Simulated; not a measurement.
Te2Mo:

```xyz
6
Lattice="3.5182 0.0000 0.0000 -1.7591 3.0469 0.0000 0.0000 0.0000 13.9736" Properties=species:S:1:pos:R:3 pbc="T T T"
Te    1.7591    1.0156    5.2960
Te    0.0000    2.0312   12.2828
Te    1.7591    1.0156    1.6908
Te    0.0000    2.0312    8.6776
Mo    1.7591    1.0156   10.4802
Mo    0.0000    2.0312    3.4934
```

* Program: an electronic-structure code
* Task: relaxation of cell and atoms
* Functional: revPBE
* Potentials or basis: built-in PAW
* Cutoff: 420 eV (not typed: the program's choice for these potentials)
* k mesh: 9 × 9 × 2
* Occupations: fermi-dirac, width 0.05 eV
* Spin: no spin polarisation

At the start: volume 24.96 Å³/atom.

Problem. Where does the relaxation end?

Solution. It ends after 21 steps and the volume is 36.58 Å³/atom (+46.5 %); space group P6_3/mmc (No. 194, to 0.05 Å).

The path:
| step | energy change (eV) | largest force (eV/Å) | volume (Å³) |
| --- | --- | --- | --- |
| 1 | 0.0000 | 0.2345 | 149.79 |
| 2 | -0.0699 | 0.4003 | 170.95 |
| 3 | -0.1866 | 0.0425 | 168.15 |
| 4 | -0.2130 | 0.0534 | 170.80 |
| 5 | -0.2265 | 0.0795 | 175.92 |
| 6 | -0.2304 | 0.0120 | 179.55 |
| 7 | -0.2307 | 0.0026 | 179.60 |
| 8 | -0.2502 | 0.0024 | 179.60 |
| 9 | -0.2623 | 0.0119 | 184.06 |
| 10 | -0.2754 | 0.0899 | 191.82 |
| 11 | -0.2837 | 0.0026 | 199.40 |
| 12 | -0.2832 | 0.0386 | 202.74 |
| 13 | -0.2838 | 0.0007 | 201.64 |
| 14 | -0.2907 | 0.0005 | 201.64 |
| 15 | -0.2933 | 0.0017 | 206.50 |
| 16 | -0.2948 | 0.0522 | 214.17 |
| 17 | -0.2951 | 0.0300 | 217.97 |
| 18 | -0.2947 | 0.0104 | 220.68 |
| 19 | -0.2950 | 0.0007 | 219.95 |
| 20 | -0.2951 | 0.0023 | 219.50 |
| 21 | -0.2981 | 0.0026 | 219.50 |

Final structure:
```
CELL_PARAMETERS angstrom
3.58109 0.00000 0.00000
-1.79054 3.10131 0.00000
0.00000 0.00000 19.76397
ATOMIC_POSITIONS crystal
Te 0.66667 0.33333 0.34148
Te 0.33333 0.66667 0.84148
Te 0.66667 0.33333 0.15852
Te 0.33333 0.66667 0.65852
Mo 0.66667 0.33333 0.75000
Mo 0.33333 0.66667 0.25000
```

Caveat: the volume moved by over 15 %; the plane-wave basis is chosen anew once the cell has moved, so the energies of steps on either side of that aren't comparable; this functional lacks dispersion, which binds the layers, so the pressure and a relaxed spacing across them are unreliable, and here the layers came unbound; the volume moved by +47 % from the deposited cell, more than functionals usually miss; the PAW data sets come from PBE, with cores solved anew for the run's functional, which leaves a small shift of forces and pressure.

Cost: the revPBE cell relaxation behind this (6 atoms in its input) took 2.1 min of wall time on 2 threads of Arm Neoverse V1, with a peak memory of 0.62 GiB. Launch command: `dft run input.yaml --threads 2 --pin off --max-ram 5120MiB --backend cpu --events-out ev --progress --plain --runs-dir out`. The host was shared, so the time is rough. The program was a development build.
